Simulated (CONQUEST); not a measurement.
Runs of CONQUEST 1.3 on TiSe2. Symmetry: P-3m1, No. 164, trigonal system. Conventional cell: a = 3.536 Å, b = 3.536 Å, c = 6.004 Å, α = 90.00°, β = 90.00°, γ = 120.00°. Around Se (site symmetry 3m) lie 3 Ti at 2.55 Å. Ti (site symmetry -3m) has 6 Se at 2.55 Å as nearest neighbours. 

| task | level | potentials or basis | cell | k mesh | mesh quality | gap on the mesh (eV) | pressure (GPa) | V0 of scaled cells (Å³/atom) | B0 (GPa) | largest force (eV/Å) |
| --- | --- | --- | --- | --- | --- | --- | --- | --- | --- | --- |
| equation of state | PBE | PseudoDojo NC PBE, SZP, grid of 40 × 64 × 64 points | as given | 8 × 5 × 5 | not flagged | - | - | 22.35 | 83 | - |
| single point | PBE | PseudoDojo NC PBE, SZP, grid cutoff 150 Ha | as given | 6 × 4 × 4 | not flagged | none | 2.8 | - | - | 0.37 |
| single point | PBE | PseudoDojo NC PBE, SZ, grid cutoff 150 Ha | as given | 6 × 4 × 4 | not flagged | none | (b) | - | - | 0.55 |
| single point | PBE | PseudoDojo NC PBE, SZP, grid cutoff 150 Ha | as given | 8 × 5 × 5 | not flagged | none | 2.8 | - | - | 0.35 |
| single point | PBE | PseudoDojo NC PBE, SZP, grid cutoff 150 Ha | as given | 4 × 3 × 3 | coarse | none | 2.8 | - | - | 0.43 |
| equation of state | PBE | PseudoDojo NC PBE, DZ, grid of 40 × 64 × 64 points | as given | 8 × 5 × 5 | not flagged | - | - | 22.02 | (c) | - |
| single point | PBE | PseudoDojo NC PBE, DZP, grid cutoff 300 Ha | atoms moved at random, drawn with an rms of 0.05 Å | 6 × 4 × 4 | not flagged | none | 2.5 | - | - | 0.53 |
| single point | PBE | PseudoDojo NC PBE, DZ, grid cutoff 150 Ha | as given | 6 × 4 × 4 | not flagged | none | (a) | - | - | 0.55 |
| equation of state | PBEsol | PseudoDojo NC PBEsol, DZP, grid of 40 × 64 × 64 points | as given | 8 × 5 × 5 | not flagged | - | - | 21.38 | 91 | - |
| single point | PBE | PseudoDojo NC PBE, DZP, grid cutoff 150 Ha | as given | 6 × 4 × 4 | not flagged | none | 2.5 | - | - | (d) |

Alike in all rows: no spin polarisation; smearing fermi-dirac 0.05 eV.

Task: Estimate the missing entries.

Result: (a) 1.5; (b) 5.5; (c) 93; (d) 0.33.

Caveats: some runs use coarse meshes; the basis of atomic orbitals isn't converged, which shifts pressures, moduli and gaps; this functional lacks dispersion, which binds the layers, so the pressure and a relaxed spacing across them are unreliable (some runs); the atomic basis is small (some runs); the cell was scaled at fixed shape and fractional positions, which overstates the stiffness of a crystal with free parameters, most of all of layers and chains (some runs); the box holds several primitive cells, so bands are folded and the points are those of the box's own zone (some runs); the DZP basis gives volumes some 2 % larger than converged bases do, and moduli off by several per cent (some runs).

A k mesh can miss the band edges, and the runs leave out spin-orbit coupling on Se.

A gap of «none» marks a metal or a gap under the smearing width.

Wall time of the runs: PBE single point (7 runs), 27 s to 3 min each; PBE equation of state (2 runs), 9.9 to 12 min each; PBEsol equation of state, 19 min. They ran on one thread of various AMD EPYC and Intel Xeon processors. Each time covers all that its run computed. The hosts were shared, so the times are rough.
